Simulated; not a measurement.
The system is SnSb (Stistaite).

```
Sb Sn
1.0
     2.15341    1.24327    3.57375
    -2.15341    1.24327    3.57375
     0.00000   -2.48655    3.57375
Sb Sn
1 1
Cartesian
  0.0000 0.0000 5.3606
  0.0000 0.0000 0.0000
```

| Property | Result |
| --- | --- |
| Program | unnamed code |
| Task | relaxation of cell and atoms |
| Functional | PBE |
| Potentials or basis | all-electron LAPW, scalar-relativistic |
| Basis error allowed | 0.001 eV/atom |
| k mesh | 6 × 6 × 6 |
| Occupations | fermi-dirac, width 0.05 eV |
| Spin | no spin polarisation |

At the start: volume 28.70 Å³/atom.

**Question.** Where does the relaxation end?

**Answer.** Over 5 steps the energy falls by 5.0 meV/atom and the volume is 29.59 Å³/atom (+3.1 %); space group Fm-3m (No. 225, to 0.05 Å).

The path:
| step | energy change (eV) | largest force (eV/Å) | volume (Å³) |
| --- | --- | --- | --- |
| 1 | 0.0000 | 0.0000 | 57.41 |
| 2 | -0.0073 | 0.0000 | 60.16 |
| 3 | -0.0099 | 0.0000 | 59.24 |
| 4 | -0.0099 | 0.0000 | 59.18 |
| 5 | -0.0099 | 0.0000 | 59.18 |

Final structure:
```
CELL_PARAMETERS angstrom
2.18672 1.26250 3.57248
-2.18672 1.26250 3.57248
0.00000 -2.52501 3.57248
ATOMIC_POSITIONS crystal
Sb 0.50000 0.50000 0.50000
Sn 0.00000 0.00000 0.00000
```

Caveat: the k mesh is thin for a metal, which can move the energy by tens of meV per atom.

Cost: the PBE cell relaxation behind this (2 atoms in its input) needed 25 s of wall time on one thread of Arm Neoverse V2, with a peak memory of 0.34 GiB. The command was `dft run input.yaml --threads 1 --pin off --max-ram 3072MiB --backend cpu --events-out ev --progress --plain --runs-dir out`. The host was shared, and the program was a development build.
